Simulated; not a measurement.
Wires are cut from relaxed bulk NbC (Fm-3m, 11.28 Å³/atom, gap on the mesh 0.00 eV); atoms and period are relaxed, and energies count from that bulk.

These are results of DFT PBE, scalar-relativistic, plane waves, PAW, not measurements.

Settings: cutoff 420 eV, Γ-centred mesh 1×1×8 on the computed 16-atom cell, Gaussian smearing of 0.05 eV; no spin polarisation.

Start ([001] wire, 16 host atoms a period):

```
CELL_PARAMETERS angstrom
15.70000 0.00000 0.00000
0.00000 13.80000 0.00000
0.00000 0.00000 4.48509
ATOMIC_POSITIONS crystal
Nb 0.28574 0.50000 0.00000
Nb 0.57142 0.50000 0.00000
C 0.42858 0.50000 0.00000
C 0.71426 0.50000 0.00000
Nb 0.57142 0.33750 0.50000
Nb 0.57142 0.66250 0.50000
C 0.42858 0.33750 0.50000
C 0.42858 0.66250 0.50000
Nb 0.42858 0.50000 0.50000
Nb 0.71426 0.50000 0.50000
C 0.28574 0.50000 0.50000
C 0.57142 0.50000 0.50000
Nb 0.42858 0.33750 0.00000
Nb 0.42858 0.66250 0.00000
C 0.57142 0.33750 0.00000
C 0.57142 0.66250 0.00000
```

**Question.** Relax it.

**Answer.** The free energy falls by 218 meV/atom.

- excess energy (eV per host atom): 1.185
- line energy (eV/Å): 4.400
- period (Å): 4.309
- gap on the mesh (eV): 0
- highest filled level or Fermi level under vacuum (eV): 4.04

Relaxed structure:
```
CELL_PARAMETERS angstrom
15.70000 0.00000 0.00000
0.00000 13.80000 0.00000
0.00000 0.00000 4.30864
ATOMIC_POSITIONS crystal
Nb 0.28966 0.50000 0.00000
Nb 0.58255 0.50000 0.00000
C 0.42579 0.50000 0.00000
C 0.71470 0.50000 0.00000
Nb 0.56576 0.34878 0.50000
Nb 0.56576 0.65122 0.50000
C 0.43607 0.33439 0.50000
C 0.43607 0.66561 0.50000
Nb 0.41745 0.50000 0.50000
Nb 0.71034 0.50000 0.50000
C 0.28530 0.50000 0.50000
C 0.57421 0.50000 0.50000
Nb 0.43424 0.34878 0.00000
Nb 0.43424 0.65122 0.00000
C 0.56393 0.33439 0.00000
C 0.56393 0.66561 0.00000
```

Each run keeps its start's symmetry and one magnetic start, so lower states can exist.

It took 43 s on 4 threads of AMD EPYC 9R45 96-Core Processor (Zen 5), on a shared host, peak memory 2.2 GiB.